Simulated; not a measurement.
Computed with DFT PBE, scalar-relativistic, plane waves, PAW. All cells share a 420 eV cutoff and Γ-centred k meshes spaced at most 0.3 Å⁻¹ (0.19 for metals, 2π included).

Temperature and zero-point effects are left out. Only the structures computed here compete, so a lower one can exist. The k mesh leaves about 4 meV/atom of noise in metals. Spin–orbit coupling is left out. No run is spin-polarised.

(1) Which is lower for HfIr3, the A15 or the Ni3Sn (D0_19) structure, and by how much?

(2) Which is lower for HfIr3, the Cu3Au (L1_2) or the Ni3Sn (D0_19) structure, and by how much?

(3) Which is lower for HfIr3, the Na3As or the Ni3Sn (D0_19) structure, and by how much?

Results:

(1) The Ni3Sn (D0_19) structure, by 538 meV/atom. It takes 15.7 Å³/atom against 16.4.

(2) The Cu3Au (L1_2) structure, by 65 meV/atom. It takes 15.6 Å³/atom against 15.7.

(3) The Ni3Sn (D0_19) structure, by 776 meV/atom. It takes 15.7 Å³/atom against 17.2.

Time and hardware: 7 of the runs behind this (PBE cell relaxation) took 5.2 s to 6.6 min of wall time each (median 26 s), on 1 to 8 threads of various Arm Neoverse and Intel Xeon processors. The hosts were shared, so the times are rough. The program was a development build.
